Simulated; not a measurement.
# A point defect in AlGaN$_{2}$

All numbers below come from DFT PBE, scalar-relativistic, plane waves, PAW. Settings: 420 eV cutoff, 2×2×2 k-mesh, Gaussian smearing of 0.01 eV, collinear spin in charge 0 alone.

Host crystal, relaxed:

```
CELL_PARAMETERS angstrom
3.17222 0.00000 0.00000
-1.58611 2.74722 0.00000
0.00000 0.00000 5.14278
ATOMIC_POSITIONS crystal
Al 0.00000 0.00000 0.99930
Ga 0.66667 0.33333 0.49727
N 0.66667 0.33333 0.11166
N 0.00000 0.00000 0.62817
```

Supercell of 16 atoms, rows in host cell vectors: 0 0 1; 2 0 0; 0 2 0. Atoms relax at the host's cell, keeping the symmetry that the supercell leaves at the site. The cell is small, so energies carry finite-size errors of tenths of an eV. The host's Kohn–Sham gap is 2.69 eV. Atoms are taken from and returned to the elements' standard states. Charged cells are corrected for image charges with the computed static dielectric tensor (mean 9.7) and aligned with the host's potential at far atoms (alignment terms reach 0.14 eV; the program doubts the alignment in some charges, where it is up to 0.14 eV). No band-filling term is added, and the Fermi level counts from the host's valence band top.

The defect is an interstitial at (0.312, 0.625, 0.292) of the host cell.

```tsv
charge	E_f at the valence band top (eV)	over the neutral state (eV)	moment (μB)	largest move (Å)	atoms near the site
+1	0.98	-1.99	0.00	0.85	2 N at 1.43 Å, 1 Al at 1.74 Å
0	2.98	0.00	0.50	0.26	3 Ga at 1.99 Å, 3 N at 2.19 Å, 3 N at 2.40 Å
-1	4.60	1.63	0.00	0.37	3 Ga at 1.86 Å, 3 N at 2.33 Å, 3 N at 2.36 Å
```

Among the charges computed the stable one is +1 at the valence band top, changing to -1 at 1.81 eV. In charge 0 the cell has partly filled bands: a level of the defect may be part filled, the carrier may sit in the host's bands, or levels may cross between the k points, so transitions that involve it are doubtful. Other sites of the defect weren't tried. Fractional moments come from partly filled bands of the small cell.

Q: Which element is it? Judge by the nearest distance in charge 0 and covalent radii.
A. H
B. Te
C. W
D. Mn
E. Pb

A: A. The nearest neighbour is Ga at 1.99 Å, and the summed covalent radii with Ga are 1.53 Å for H, 2.61 Å for Mn, 2.68 Å for Pb, 2.60 Å for Te, 2.84 Å for W, so H fits best. Bonds can miss such sums by a tenth of an ångström or more.

Cost: 4 runs of about 1.4 core-minutes in all, on Intel Xeon 6975P-C (Granite Rapids) (shared hosts).